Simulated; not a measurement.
ZrO2:

```
CELL_PARAMETERS angstrom
6.63501 -1.99278 0.00000
6.63501 1.99278 0.00000
-2.07637 0.00000 6.74435
ATOMIC_POSITIONS crystal
Zr 0.89898 0.89898 0.78825
Zr 0.80723 0.80723 0.21205
Zr 0.19277 0.19277 0.78795
Zr 0.10102 0.10102 0.21175
O 0.94100 0.94100 0.12189
O 0.35592 0.35592 0.79075
O 0.87017 0.87017 0.49545
O 0.73976 0.73976 0.85403
O 0.26024 0.26024 0.14597
O 0.12983 0.12983 0.50455
O 0.64408 0.64408 0.20925
O 0.05900 0.05900 0.87811
```

The cell comes from a database or a generator and needn't be the stable form of this composition.

Base run:

| Quantity | Value |
| --- | --- |
| Program | unnamed code |
| Functional | r2SCAN |
| Potentials or basis | built-in PAW |
| Cutoff | 500 eV (not typed: the program's choice for these potentials) |
| k mesh | 5 × 5 × 3 |
| Occupations | fermi-dirac, width 0.05 eV |
| Spin | no spin polarisation |
| Hubbard terms | Zr d U = 2 eV |

Its results: band gap on the k mesh 5.31 eV, indirect (least direct gap 5.55 eV); pressure 1.7 GPa; largest force 0.085 eV/Å.

Q: The run is repeated on the same cell with these changes: hubbard terms from Zr d U = 2 eV to none; hubbard projectors from ortho-atomic (the default) to none. What comes out?

A: Band gap on the k mesh 4.97 eV, indirect (least direct gap 5.18 eV); pressure -0.1 GPa; largest force 0.074 eV/Å.

The U term pushes filled and empty states of the shell apart.

Caveats: odd divisions of the mesh miss points on the zone boundary, where band edges often lie, so the gap on the mesh can be too wide; the PAW data sets come from PBE, with cores solved anew for the run's functional, which leaves a small shift of forces and pressure.

A k mesh can miss the band edges.

Wall time of the runs with 12 atoms in the input: r2SCAN single point, 13 s; r2SCAN+U single point, 17 s. They ran on 4 threads of Arm Neoverse V1. Launch command: `dft run input.yaml --threads 4 --pin off --max-ram 11264MiB --backend cpu --events-out ev --progress --plain --runs-dir out`. This isn't a like-for-like benchmark. The hosts were shared, so the times are rough. The program was a development build.
